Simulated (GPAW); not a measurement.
# CeO2 (Fm-3m) in GPAW: a series of runs, part 2 of 2

GPAW 26.7.0. The steps go on from the part before.

### 4 Equation of state, PBE+D4, collinear spin, ferromagnetic start

run.py reads:

```python
import spglib
from ase import Atoms
from ase.calculators.mixing import SumCalculator
from ase.eos import EquationOfState
from ase.io import Trajectory, read
from ase.units import GPa
from dftd4.ase import DFTD4
from gpaw import GPAW, PW

atoms = read('CeO2.cif')
cell, positions, numbers = spglib.find_primitive(
    (atoms.cell[:], atoms.get_scaled_positions(), atoms.numbers), symprec=1e-4)
atoms = Atoms(numbers, cell=cell, scaled_positions=positions, pbc=True)
atoms.set_initial_magnetic_moments([1.0, 0.0, 0.0])

traj = Trajectory('eos.traj', 'w')
volumes, energies = [], []
for x in [0.94, 0.96, 0.98, 1.0, 1.02, 1.04, 1.06]:
    a = atoms.copy()
    a.set_cell(atoms.cell * x**(1 / 3), scale_atoms=True)
    calc = GPAW(mode=PW(800),
                xc='PBE',
                kpts={'size': (6, 6, 6), 'gamma': True},
                occupations={'name': 'fermi-dirac', 'width': 0.05},
                nbands=26,
                convergence={'density': 1e-05, 'energy': 1e-05},
                maxiter=150,
                txt=f'eos-{x:.2f}.txt')
    a.calc = SumCalculator([calc, DFTD4(method='pbe')])
    energies.append(a.get_potential_energy())
    volumes.append(a.get_volume())
    p = -a.get_stress()[:3].mean() / GPa
    calc.write(f'eos-{x:.2f}.gpw')
    traj.write(a)
    print(f'{x:.2f} {volumes[-1]:10.4f} A^3 {energies[-1]:14.6f} eV {p:9.3f} GPa', flush=True)

v0, e0, B = EquationOfState(volumes, energies, eos='birchmurnaghan').fit()
print(f'V0 = {v0:.4f} A^3, E0 = {e0:.6f} eV, B0 = {B / GPa:.2f} GPa')
```

CeO2.cif reads:

```cif
data_CeO2
_cell_length_a 5.40730000
_cell_length_b 5.40730000
_cell_length_c 5.40730000
_cell_angle_alpha 90.00000000
_cell_angle_beta 90.00000000
_cell_angle_gamma 90.00000000
_space_group_name_H-M_alt 'Fm-3m'
_space_group_name_Hall '-F 4 2 3'
_space_group_IT_number 225
loop_
_space_group_symop_operation_xyz
'x,y,z'
'-x,-y,-z'
'-y,x,z'
'y,-x,-z'
'-x,-y,z'
'x,y,-z'
'y,-x,z'
'-y,x,-z'
'x,-y,-z'
'-x,y,z'
'-y,-x,-z'
'y,x,z'
'-x,y,-z'
'x,-y,z'
'y,x,-z'
'-y,-x,z'
'z,x,y'
'-z,-x,-y'
'z,-y,x'
'-z,y,-x'
'z,-x,-y'
'-z,x,y'
'z,y,-x'
'-z,-y,x'
'-z,x,-y'
'z,-x,y'
'-z,-y,-x'
'z,y,x'
'-z,-x,y'
'z,x,-y'
'-z,y,x'
'z,-y,-x'
'y,z,x'
'-y,-z,-x'
'x,z,-y'
'-x,-z,y'
'-y,z,-x'
'y,-z,x'
'-x,z,y'
'x,-z,-y'
'-y,-z,x'
'y,z,-x'
'-x,-z,-y'
'x,z,y'
'y,-z,-x'
'-y,z,x'
'x,-z,y'
'-x,z,-y'
'x,y+1/2,z+1/2'
'-x,-y+1/2,-z+1/2'
'-y,x+1/2,z+1/2'
[... 62 lines left out ...]
'-z+1/2,-x,-y+1/2'
'z+1/2,-y,x+1/2'
'-z+1/2,y,-x+1/2'
'z+1/2,-x,-y+1/2'
'-z+1/2,x,y+1/2'
'z+1/2,y,-x+1/2'
'-z+1/2,-y,x+1/2'
'-z+1/2,x,-y+1/2'
'z+1/2,-x,y+1/2'
'-z+1/2,-y,-x+1/2'
'z+1/2,y,x+1/2'
'-z+1/2,-x,y+1/2'
'z+1/2,x,-y+1/2'
'-z+1/2,y,x+1/2'
'z+1/2,-y,-x+1/2'
'y+1/2,z,x+1/2'
'-y+1/2,-z,-x+1/2'
'x+1/2,z,-y+1/2'
'-x+1/2,-z,y+1/2'
'-y+1/2,z,-x+1/2'
'y+1/2,-z,x+1/2'
'-x+1/2,z,y+1/2'
'x+1/2,-z,-y+1/2'
'-y+1/2,-z,x+1/2'
'y+1/2,z,-x+1/2'
'-x+1/2,-z,-y+1/2'
'x+1/2,z,y+1/2'
'y+1/2,-z,-x+1/2'
'-y+1/2,z,x+1/2'
'x+1/2,-z,y+1/2'
'-x+1/2,z,-y+1/2'
'x+1/2,y+1/2,z'
'-x+1/2,-y+1/2,-z'
'-y+1/2,x+1/2,z'
'y+1/2,-x+1/2,-z'
'-x+1/2,-y+1/2,z'
'x+1/2,y+1/2,-z'
'y+1/2,-x+1/2,z'
'-y+1/2,x+1/2,-z'
'x+1/2,-y+1/2,-z'
'-x+1/2,y+1/2,z'
'-y+1/2,-x+1/2,-z'
'y+1/2,x+1/2,z'
'-x+1/2,y+1/2,-z'
'x+1/2,-y+1/2,z'
'y+1/2,x+1/2,-z'
'-y+1/2,-x+1/2,z'
'z+1/2,x+1/2,y'
'-z+1/2,-x+1/2,-y'
'z+1/2,-y+1/2,x'
'-z+1/2,y+1/2,-x'
'z+1/2,-x+1/2,-y'
'-z+1/2,x+1/2,y'
'z+1/2,y+1/2,-x'
'-z+1/2,-y+1/2,x'
'-z+1/2,x+1/2,-y'
'z+1/2,-x+1/2,y'
'-z+1/2,-y+1/2,-x'
'z+1/2,y+1/2,x'
'-z+1/2,-x+1/2,y'
'z+1/2,x+1/2,-y'
'-z+1/2,y+1/2,x'
'z+1/2,-y+1/2,-x'
'y+1/2,z+1/2,x'
'-y+1/2,-z+1/2,-x'
'x+1/2,z+1/2,-y'
'-x+1/2,-z+1/2,y'
'-y+1/2,z+1/2,-x'
'y+1/2,-z+1/2,x'
'-x+1/2,z+1/2,y'
'x+1/2,-z+1/2,-y'
'-y+1/2,-z+1/2,x'
'y+1/2,z+1/2,-x'
'-x+1/2,-z+1/2,-y'
'x+1/2,z+1/2,y'
'y+1/2,-z+1/2,-x'
'-y+1/2,z+1/2,x'
'x+1/2,-z+1/2,y'
'-x+1/2,z+1/2,-y'
loop_
_atom_site_label
_atom_site_type_symbol
_atom_site_symmetry_multiplicity
_atom_site_Wyckoff_symbol
_atom_site_fract_x
_atom_site_fract_y
_atom_site_fract_z
_atom_site_occupancy
Ce1 Ce 4 a 0.0000000000 0.0000000000 0.0000000000 1
O1 O 8 c 0.2500000000 0.2500000000 0.7500000000 1
```

Potentials or basis: GPAW PAW data sets (gpaw-data 1.2.1), pw.

On the command line:

```
> OMP_NUM_THREADS=1 python run.py
```

Hardware: 1 thread of Arm Neoverse V2, shared host.

It converged, with:

* Equilibrium volume: 13.40 Å³/atom
* Bulk modulus: 180 GPa
* Pressure derivative of the bulk modulus: 4.6

Energy against volume, from the lowest point:
| volume (Å³/atom) | energy (meV/atom) |
| --- | --- |
| 12.385 | 50.01 |
| 12.648 | 26.35 |
| 12.912 | 10.62 |
| 13.175 | 2.10 |
| 13.439 | 0.00 |
| 13.702 | 3.60 |
| 13.966 | 12.36 |

Caveat: one-centre terms of the f shell are cut off; the magnetic or orbital state may not be the lowest; spin-orbit coupling is left out, which moves the levels of the heavy elements; without U or exact exchange the f levels are misplaced, which can shift volumes.

### 5 Overview

```tsv
task	level	potentials or basis	spin	band path	band points	spin axis theta (degrees)	spin axis phi (degrees)	data set	gap on the mesh (eV)	pressure (GPa)	moment (μB)
band structure	TASK	GPAW PAW data sets (gpaw-data 1.2.1), pw	collinear, ferromagnetic start, SOC	GXWKGLUWLK,UX	60	0	0	-	2.47	17.5	0.00
band structure	LDA	JTH PAW 2.0, LDA, pw	collinear, ferromagnetic start	GXWKGLUWLK,UX	100	-	-	Ce jth, O jth	2.01	-2.4	0.00
equation of state	PBE+D4	GPAW PAW data sets (gpaw-data 1.2.1), pw	collinear, ferromagnetic start	-	-	-	-	-	-	-	-
```

Alike in all rows: cell as given; k mesh 6 × 6 × 6; cutoff (eV) 800; smearing fermi-dirac 0.05 eV.

Caveats: one-centre terms of the f shell are cut off; the magnetic or orbital state may not be the lowest; without U or exact exchange the f levels are misplaced, which can shift volumes; the mesh misses the band edges, which the band path finds closer together (some runs); spin-orbit coupling is left out, which moves the levels of the heavy elements (some runs); spin-orbit coupling was added after a scalar SCF, so levels and gaps hold it while energy, forces, pressure and moments don't (some runs); this program's spin-orbit splittings come out too wide for heavy elements (some runs).

Total energies depend on the potentials used, so only differences within one code and one set of settings carry meaning.

### 6 Against experiment

Step 4. Measured bulk modulus of CeO2: 204 GPa (300 K; quoted in “Atomistic and experimental study on thermal conductivity of bulk and porous cerium dioxide”, 2019, pmc:6474893). This calculation gives 180 GPa (-11.7 %). The fit is for a static lattice scaled at fixed shape and fixed fractional positions. The cell as given is a measured one (13.18 Å³/atom); PBE+D4 puts the equilibrium volume +1.7 % from it, thermal expansion not counted.
